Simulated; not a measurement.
V:

```
CELL_PARAMETERS angstrom
-1.51435 1.51435 1.51435
1.51435 -1.51435 1.51435
1.51435 1.51435 -1.51435
ATOMIC_POSITIONS crystal
V 0.00000 0.00000 0.00000
```

Program: an electronic-structure code. Alike in all runs: potentials or basis built-in PAW; spin collinear, ferromagnetic start; cell as given.

Order these runs on this cell by their pressure, lowest first.
A. level LDA; k mesh 12 × 12 × 12; cutoff (eV) 420; smearing fermi-dirac 0.05 eV; points for each segment of the path 14; mesh quality not flagged
B. level r2SCAN50; k mesh 6 × 6 × 6; cutoff (eV) 500; smearing fermi-dirac 0.05 eV; mesh quality coarse
C. level RPBE; k mesh 12 × 12 × 12; cutoff (eV) 420; smearing gaussian 0.1 eV; mesh quality not flagged
D. level r2SCAN+D3(BJ)+U; U V d U = 4 eV; k mesh 12 × 12 × 12; cutoff (eV) 500; smearing methfessel-paxton 0.1 eV; points for each segment of the path 14; hubbard projectors ortho-atomic (the default); double counting fll (the default); mesh quality not flagged
E. level HSE03; k mesh 6 × 6 × 6; cutoff (eV) 420; smearing fermi-dirac 0.05 eV; points for each segment of the path 4; mesh quality coarse

A (-17.8 GPa), E (-7.3 GPa), B (-3.0 GPa), C (-1.2 GPa), D (38.6 GPa).

Caveats: some runs use coarse meshes; the PAW data sets come from PBE, with cores solved anew for the run's functional, which leaves a small shift of forces and pressure; the magnetic or orbital state may not be the lowest (some runs); the thresholds are loose for stress (some runs); the starting moments weren't kept (some runs); the pressure on the cell as given is tens of GPa (some runs); pairwise dispersion overbinds metals, which lowers pressure and volume (some runs); the U is typed as a test and isn't derived for this compound (some runs).

Runs at the PBE level aren't shown here.

Wall time of the runs: LDA band structure, 2.1 s; RPBE single point, 2.6 s; r2SCAN+D3(BJ)+U band structure, 28 s; r2SCAN50 single point, 31 s; HSE03 band structure, 2 min. They ran on 2 threads of Intel Xeon at 2.7 GHz. Launch command: `dft run input.yaml --threads 2 --pin off --max-ram 5632MiB --backend cpu --events-out ev --progress --plain --runs-dir out`. Each time covers all that its run computed. The hosts were shared, and the program was a development build.
